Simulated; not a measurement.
**BP: the effect of functional**

Crystal: BP.

```
P B
1.0
     3.18832    0.00000    0.00000
    -1.59416    2.76116    0.00000
     0.00000    0.00000    5.29007
P B
2 2
Cartesian
  0.0000 1.8408 1.9816
  1.5942 0.9204 4.6267
  0.0000 1.8408 0.0022
  1.5942 0.9204 2.6472
```

Measurements of this composition are mostly on another form, of space group No. 216.

Alike in all runs:

| Item | Value |
| --- | --- |
| Program | unnamed code |
| Task | band structure |
| Potentials or basis | all-electron LAPW, scalar-relativistic |
| Basis error allowed | 0.002 eV/atom |
| k mesh | 10 × 10 × 5 |
| Occupations | fermi-dirac, width 0.05 eV |
| Spin | no spin polarisation |

```csv
functional,cutoff,gap on the mesh (eV),pressure (GPa)
LDA,258 eV (chosen from the basis error),1.06,-4.7
PBEsol,256 eV (chosen from the basis error),?,?
r2SCAN,256 eV (chosen from the basis error),1.33,0.4
```

Q: What does the run with functional PBEsol give?

A: gap on the mesh 1.02 eV; pressure -1.5 GPa.

Caveats: the mesh misses the band edges, which the band path finds closer together.

Runs at the PBE level aren't shown here.

Wall times with 4 atoms in the input: LDA band structure, 11 s; PBEsol band structure, 11 s; r2SCAN band structure, 12 s. They ran on 2 threads of Arm Neoverse V1. Each time covers all that its run computed. The hosts were shared, and the program was a development build.
